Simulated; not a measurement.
**CoPtO2: symmetry broken, then relaxed**

All numbers below come from DFT PBE+U, scalar-relativistic, plane waves, PAW. The runs took a 420 eV cutoff, a Γ-centred 12×8×6 mesh and Gaussian smearing (0.15 eV). Spin–orbit coupling is left out, which matters for the heavy elements here. U_eff on d shells: Co 3.32 eV. No spin polarisation. A magnetic state may lie lower. Energies are free energies at this smearing, counted from the undisturbed cell; pressure is positive in compression.

The starting cell (relaxed at this level; it needn't be the usual structure):

```
CELL_PARAMETERS angstrom
-1.42886 2.47486 0.00000
-4.28658 -2.47486 0.00000
1.42886 0.82495 5.96662
ATOMIC_POSITIONS crystal
Co 0.50000 0.00000 0.50000
Co 0.00000 0.50000 0.50000
Pt 0.50000 0.50000 0.00000
Pt 0.00000 0.00000 0.00000
O 0.50000 0.38803 0.66408
O 0.00000 0.88803 0.66408
O 0.50000 0.61197 0.33592
O 0.00000 0.11197 0.33592
```

The atoms are displaced (Å, in the unstrained cell):

```tsv
atom	ux	uy	uz
Co1	0.097	-0.157	-0.067
Co2	0.016	0.098	-0.012
Pt3	-0.011	-0.096	-0.314
Pt4	-0.021	0.070	0.255
O5	0.002	-0.057	0.135
O6	-0.067	0.076	0.100
O7	0.051	0.048	-0.021
O8	-0.067	0.017	-0.076
```

Cell and atoms are then relaxed.

Q: Does the relaxation return to the undisturbed structure?

A: Yes (up to a choice of domain or origin): same space group and volume, and an energy 0.0 meV/atom from it. The disturbance itself cost 817.4 meV/atom. The final space group reads R-3m (tolerance 0.05 Å) and the volume changes by 0.04 %.

Final structure:

```yaml
crystal:
  lattice:
    - [-1.42888, 2.47492, 0.00000]
    - [-4.28638, -2.47476, -0.00001]
    - [1.42881, 0.82492, 5.96913]
  atoms:
    - { symbol: Co, position: [0.50000, 0.00000, 0.50000] }
    - { symbol: Co, position: [0.00000, 0.50000, 0.50000] }
    - { symbol: Pt, position: [0.50000, 0.50000, 0.00000] }
    - { symbol: Pt, position: [0.00000, 0.00000, 0.00000] }
    - { symbol: O, position: [0.50000, 0.38802, 0.66406] }
    - { symbol: O, position: [0.00000, 0.88802, 0.66406] }
    - { symbol: O, position: [0.50000, 0.61198, 0.33594] }
    - { symbol: O, position: [0.00000, 0.11198, 0.33594] }
```

The relaxation, step by step (energy from the first step; small jumps at an unchanged geometry come where the plane waves are selected anew for the new cell):

```csv
step,ΔE (meV/atom),largest force component (eV/Å),pressure (GPa)
1,0.0,24.043,34.38
2,-638.2,6.973,5.19
3,-815.0,0.315,2.47
4,-816.4,0.061,-1.54
5,-817.4,0.004,0.11
6,-817.4,0.000,0.00
7,-817.4,0.000,0.01
```

Wall-clock times with 8 atoms in the input, where recorded: PBE+U single point (2 runs), 52 s to 2.8 min each on 2 threads of Arm Neoverse V1; PBE+U cell relaxation, 5.3 min on 2 threads of Intel Xeon 6975P-C (Granite Rapids). Launch command: `dft run input.yaml --threads 2 --pin off --max-ram 5120MiB --backend cpu --events-out ev --progress --plain --runs-dir out`. The times give a sense of scale, and aren't a controlled comparison. The hosts were shared, so the times are rough. The program was a development build.
